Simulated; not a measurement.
YCuTe2 (P3m1) from a database structure, relaxed with r2SCAN, was run in a plane-wave code under altered settings. All numbers are computed, without spin polarisation but where a row says otherwise.

```xyz
4
Lattice="4.3475 0.0000 0.0000 -2.1738 3.7651 0.0000 0.0000 0.0000 6.8952" Properties=species:S:1:pos:R:3 pbc="T T T"
Y     0.0000    0.0000    6.8268
Cu    0.0000    2.5100    2.5180
Te    0.0000    2.5100    5.1324
Te    2.1738    1.2550    1.8368
```

The base run's other keys:
```yaml
kpoints:
  mp_grid: { grid: [6, 6, 2] }
hamiltonian:
  xc: hse06
scf:
  occupations: { method: fixed }
  n_extra_bands: 5
```

It takes 23 iterations with 2213 plane waves at 420 eV and 14 k points, and leaves a mean stress of +0.37 GPa. The gap over this mesh is 1.191 eV. It ran on 4 threads of Intel(R) Xeon(R) Processor @ 2.50GHz (Skylake/Cascade Lake), with other jobs on the host.

Outcomes, with energy and stress as changes against the base:
```
                                     setting    outcome  ΔF (meV/atom)  Δ mean stress (GPa)  gap on the mesh (eV)  iterations  wall time
PBE hybrid, exx coeff 0.05, omega 0.2078 1/Å  converged              –                 +0.2                 0.666          16      110 s
    PBE hybrid, exx coeff 0.3, omega 0.5 1/Å  converged              –                 +0.3                 0.909          25    2.1 min
          scf.occupations: fermi_dirac 0.001  converged            0.0                  0.0                 1.191          24    2.4 min
```
A dash marks a value that wasn't obtained or can't be compared. Stress is positive in compression. The base took 2.3 min. The base's mesh is coarse for a hybrid, so its own values aren't converged.

- PBE hybrid, exx coeff 0.05, omega 0.2078 1/Å. That is 5 % exact exchange, screened with ω = 0.2078 1/Å, against HSE06's 25 % screened at 0.208 1/Å. The mean stress moves by +0.2 GPa and the gap on the mesh by -0.524 eV (to 0.666). Totals of different functionals aren't comparable.
- PBE hybrid, exx coeff 0.3, omega 0.5 1/Å. That is 30 % exact exchange, screened with ω = 0.5 1/Å, against HSE06's 25 % screened at 0.208 1/Å. The mean stress moves by +0.3 GPa and the gap on the mesh by -0.282 eV (to 0.909). Totals of different functionals aren't comparable.

Within 1 meV an atom, 0.1 GPa and 0.005 eV of the base stay: scf.occupations: fermi_dirac 0.001.

No spin-orbit coupling is included; it can move band edges with weight on the heavy atoms by tenths of an eV.

The stress of a hybrid is loosely converged in these runs.

The meshes of the hybrids are coarse, so their gaps aren't converged to the digits shown.
